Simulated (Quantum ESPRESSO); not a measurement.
**TiClO under changes of volume**

One of the cells (17.144 Å³/atom); the others are scaled copies at fixed shape and fractional positions:

```
CELL_PARAMETERS angstrom
3.38000 0.00000 0.00000
0.00000 3.79000 0.00000
0.00000 0.00000 8.03000
ATOMIC_POSITIONS crystal
Ti 0.50000 0.00000 0.87800
Ti 0.00000 0.50000 0.12200
Cl 0.00000 0.00000 0.68000
Cl 0.50000 0.50000 0.32000
O 0.00000 0.00000 0.06500
O 0.50000 0.50000 0.93500
```

```yaml
Program: Quantum ESPRESSO 7.5
Functional: LDA
Potentials_or_basis: GBRV 1.5 LDA
Cutoff: 612 eV
Density_cutoff: 4898 eV
k_mesh: 8 × 7 × 4
Occupations: fermi-dirac, width 0.05 eV
Spin: no spin polarisation
```

| volume (Å³/atom) | energy over the lowest point (meV/atom) | pressure (GPa) | largest force (eV/Å) |
| --- | --- | --- | --- |
| 16.116 | 1.53 | 2.1 | 1.925 |
| 16.459 | 0.00 | -0.6 | 1.922 |
| 16.801 | ? | ? | ? |
| 17.144 | 12.61 | -5.1 | 1.907 |
| 17.487 | 25.68 | -7.1 | 1.897 |
| 17.830 | 42.62 | -8.8 | 1.885 |
| 18.173 | 63.04 | -10.3 | 1.872 |

Q: What does the run at 16.801 Å³/atom give?

A: Energy over the lowest point 3.88 meV/atom; pressure -3.0 GPa; largest force 1.915 eV/Å.

Worked out: A Birch-Murnaghan fit of order 3 (a polynomial in V^(-2/3)) to the other rows has its minimum at 16.38 Å³/atom with B0 = V·E''(V) = 124 GPa and B' = 4.4 at fixed shape and positions, which overstates the stiffness. It gives 3.88 meV/atom at 16.801 Å³/atom, against the run's 3.88, and -dE/dV = -3.0 GPa, against -3.0.

Energies are extrapolated to zero smearing.

Caveats: the cell's inner coordinates are idealised or old, which leaves forces on the atoms.

Time and hardware: 7 timed runs behind this (LDA single point; inputs of 6 atoms) needed 74 to 81 s of wall time each (median 77 s), on 2 MPI ranks of Arm Neoverse V2. Launch command: `OMP_NUM_THREADS=1 mpirun -n 2 pw.x -nk 2 -in pw.in > pw.out`. The hosts were shared with other jobs.
